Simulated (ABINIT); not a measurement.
Runs of ABINIT 10.8.3 (patched build) on BaO. The structure is cubic, space group Fm-3m (No. 225). Conventional cell: a = 5.500 Å, b = 5.500 Å, c = 5.500 Å, α = 90.00°, β = 90.00°, γ = 90.00°. Around Ba (site symmetry m-3m) lie 6 O at 2.75 Å. O (site symmetry m-3m) has 6 Ba at 2.75 Å as nearest neighbours. 

```csv
level,potentials or basis,k mesh,smearing,share of exact exchange,mesh quality,gap on the mesh (eV)
PBE0,SPMS NC PBE v1.0,3 × 3 × 3,fermi-dirac 0.05 eV,0.15,coarse,3.88
PBE0,SPMS NC PBE v1.0,3 × 3 × 3,fermi-dirac 0.05 eV,0.5,coarse,6.83
PBE0,SPMS NC PBE v1.0,3 × 3 × 3,fermi-dirac 0.05 eV,0.25,coarse,(b)
HSE06,PseudoDojo NC SR PBE v0.4.1 standard,6 × 6 × 6,fixed,-,not flagged,3.13
PBE0,SPMS NC PBE v1.0,3 × 3 × 3,fermi-dirac 0.05 eV,0.05,coarse,(a)
```

Alike in all rows: task single point; no spin polarisation; cell as given; cutoff (eV) 952.

Q: Estimate the missing entries.

A: (a) 3.06; (b) 4.71.

Caveats: some runs use coarse meshes; spin-orbit coupling is left out, which moves the levels of the heavy elements; exact exchange is summed on a coarse mesh, which widens gaps by tenths of an eV (some runs); an odd mesh through Γ misses points on the zone boundary, where band edges often lie (some runs); Libxc's HSE differs a little from that of other programs (some runs); this release of the barium file is off (some runs).

A k mesh can miss the band edges, and the runs leave out spin-orbit coupling on Ba.

Wall times with 2 atoms in the input: PBE0 single point (4 runs), 3 to 9.9 min each on 4 MPI ranks of Arm Neoverse N1; HSE06 single point, 43 min on 8 MPI ranks of Arm Neoverse V1. Launch command of the longest: `mpirun --bind-to none -np 8 abinit run.abi > log 2>&1`. This isn't a like-for-like benchmark. The hosts were shared with other jobs, which can slow a run.
